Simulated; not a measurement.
# BN: pressure against volume, fitted

```yaml
crystal:
  lattice:
    - [0.00000, 1.80750, 1.80750]
    - [1.80750, 0.00000, 1.80750]
    - [1.80750, 1.80750, 0.00000]
  atoms:
    - { symbol: B, position: [0.00000, 0.00000, 0.00000] }
    - { symbol: N, position: [0.75000, 0.75000, 0.75000] }
```

Atoms are numbered in the order listed.

The cell is COD entry 9008834, as deposited and not checked against the literature; nothing was relaxed.

Theory: DFT, PBE, all-electron LAPW, scalar-relativistic.

Sampling and basis: a Γ-centred 13×13×13 k mesh, Fermi–Dirac smearing of 0.03 eV, basis error target 1 meV/atom, no spin polarisation.

The cell is scaled evenly. Fractional coordinates are held (clamped ions).

```csv
V (Å³/atom),P (GPa)
5.669,19.87
5.787,11.05
5.846,6.95
5.905,3.03
5.964,-0.72
6.023,-4.29
6.141,-10.96
6.260,-17.03
```

(1) Fit a third-order Birch–Murnaghan curve to the pressures.

(2) Predict the pressure at the withheld volume, 5.551 Å³/atom.

Results:

(1) P = (3B0/2)(y^(7/2) − y^(5/2))[1 + (3/4)(B0′ − 4)(y − 1)] with y = (V0/V)^(2/3) fits within 0.01 GPa for V0 = 5.953 Å³/atom, B0 = 371.9 GPa and B0′ = 3.69.

(2) There y = 1.0477, so the fit gives 29.56 GPa; the run gave 29.55 GPa.

Time and hardware: 9 timed runs behind this (inputs of 2 atoms) needed 8.2 to 13 s of wall time each (median 8.9 s), on one thread of Intel Xeon Platinum 8259CL (Skylake/Cascade Lake), where recorded. Some hosts were shared, and the program was a development build.
